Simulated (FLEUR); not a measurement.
# TiMo: equation of state with LDA

The system is TiMo.

```
CELL_PARAMETERS angstrom
1.59357 -2.36042 0.00000
1.59357 2.36042 0.00000
0.00000 0.00000 4.25072
ATOMIC_POSITIONS crystal
Mo 0.00000 0.00000 0.00000
Ti 0.50000 0.50000 0.50000
```

The cell comes from a database or a generator and needn't be the stable form of this composition.

- Program: FLEUR MaX-R8.1 (later development tree)
- Task: equation of state
- Functional: LDA
- Potentials or basis: all-electron
- Basis: FLAPW
- Kmax: 4.73 1/bohr
- k mesh: 10 × 10 × 6
- Occupations: fermi-dirac, width 0.05 eV
- Spin: no spin polarisation
- Gmax: 14.7 1/bohr
- Muffin-tin radii: Mo 2.44, Ti 2.07 bohr
- lmax: Mo 10, Ti 9
- lnonsphr: Mo 10, Ti 9
- Local orbitals a species: Mo 5, Ti 5

The equilibrium volume is 14.97 Å³/atom (rough: see the caveat) and the bulk modulus at fixed shape and positions is 200 GPa (rough).

Energy against volume, from the lowest point:
| volume (Å³/atom) | energy (meV/atom) |
| --- | --- |
| 15.030 | 0.00 |
| 15.350 | 5.51 |
| 15.989 | 38.42 |
| 16.629 | 95.93 |
| 16.948 | 132.42 |

Caveat: the minimum lies near or beyond the end of the volumes run; the cell was scaled at fixed shape and fractional positions, which overstates the stiffness of a crystal with free parameters, most of all of layers and chains.
